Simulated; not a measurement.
AlIr under strain

Computed with DFT PBE, scalar-relativistic, plane waves, PAW. Settings: 420 eV cutoff, 14×14×14 k-mesh, Gaussian smearing of 0.10 eV, no spin polarisation.

Reference structure (relaxed):

```yaml
crystal:
  lattice:
    - [3.01566, 0.00000, 0.00000]
    - [0.00000, 3.01566, 0.00000]
    - [0.00000, 0.00000, 3.01566]
  atoms:
    - { symbol: Al, position: [0.00000, 0.00000, 0.00000] }
    - { symbol: Ir, position: [0.50000, 0.50000, 0.50000] }
```

Deformation: all cell vectors scaled alike, the atoms relaxed, all within the symmetry that the strain leaves. Energies are extrapolated to zero smearing. Stress is positive in compression, on the Cartesian axes of the cell above.

Spin–orbit coupling is left out, which can shift energies with elements as heavy as these.

Strains computed: -6.0, -4.0, -2.0, +2.0, +4.0, +6.0 %.

Task: At which strain does the energy stand 33.1 meV/atom over the relaxed crystal with σxx = -11.90, σyy = -11.90, σzz = -11.90 GPa?

Result: +2.0 %.

Cost: 7 of the runs behind this (PBE single point; inputs of 2 atoms) needed 1.2 to 2.6 s of wall time each (median 1.3 s), on one thread (processor not recorded). The program was a development build.
